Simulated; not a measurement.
## Infrared modes and screening in LaOF (P4/nmm)

Perturbation theory with PBEsol in a plane-wave code on the PBEsol cell, ground state and force constants on a 6×6×4 mesh. Calculated for a static, non-magnetic cell.

Space group P4/nmm (No. 129), tetragonal; conventional cell a = 4.040 Å, c = 5.778 Å, 15.72 Å³ an atom. La is surrounded by 4 O at 2.37 Å and 4 F at 2.60 Å; O is surrounded by 4 La at 2.37 Å; F is surrounded by 4 La at 2.60 Å.

```cif
data_structure
_symmetry_space_group_name_H-M 'P 1'
_symmetry_Int_Tables_number 1
_cell_length_a 4.0402
_cell_length_b 4.0402
_cell_length_c 5.7780
_cell_angle_alpha 90.000
_cell_angle_beta 90.000
_cell_angle_gamma 90.000
_cell_volume 94.32
loop_
_atom_site_label
_atom_site_type_symbol
_atom_site_fract_x
_atom_site_fract_y
_atom_site_fract_z
_atom_site_occupancy
La1 La 0.00000 0.50000 0.71610 1
La2 La 0.50000 0.00000 0.28390 1
O1 O 0.00000 0.00000 0.50000 1
O2 O 0.50000 0.50000 0.50000 1
F1 F 0.00000 0.00000 0.00000 1
F2 F 0.50000 0.50000 0.00000 1
```

Optical modes without the longitudinal term:
```tsv
ω (cm⁻¹)	degeneracy	IR intensity, summed over the level ((D/Å)²/amu)
124	2	0.00
158	2	11.19
166	1	0.00
222	1	17.85
223	1	0.00
259	2	0.00
294	2	55.63
351	1	0.00
430	2	0.00
487	1	3.98
```

The zone-centre optical frequencies run from 124 to 487 cm⁻¹, none imaginary (the rest of the zone wasn't tested). With the long-range field the highest mode reaches 539 cm⁻¹. Of the real levels 4 are infrared active, the strongest at 294 cm⁻¹.

The clamped-ion dielectric constant comes out as 3.80 along x and y, 3.36 along z. With the ions relaxed, ε⁰ is 16.1 along x and y, 11.9 along z. Born charges, averaged over directions: La +3.98, O -2.51, F -1.47 e.

For comparison, on the r2SCAN cell the mean ε∞ is 3.38 with r2SCAN (ground state on 6×6×4; least gap 5.05 eV), 3.58 with PBE.

The runs are scalar-relativistic, without spin-orbit coupling.

Timing: 8 timed runs behind this needed 4.9 to 88 s of wall time each (median 27 s), on 2 threads of AMD EPYC 7R13 (Zen 3). Of these: PBE band structure (6 atoms), 4.9 s; r2SCAN single point (6 atoms), 7.5 s; PBE relaxation (6 atoms), 22 s; PBEsol relaxation (6 atoms), 23 s; r2SCAN relaxation (6 atoms), 30 s; PBEsol phonon run, 81 s. Launch command: `dft run input.yaml --threads 2 --pin off --max-ram 29491MiB --backend cpu --events-out ev --progress --plain --runs-dir out`. This isn't a like-for-like benchmark. The hosts were shared, so the times are rough. The program was a development build.
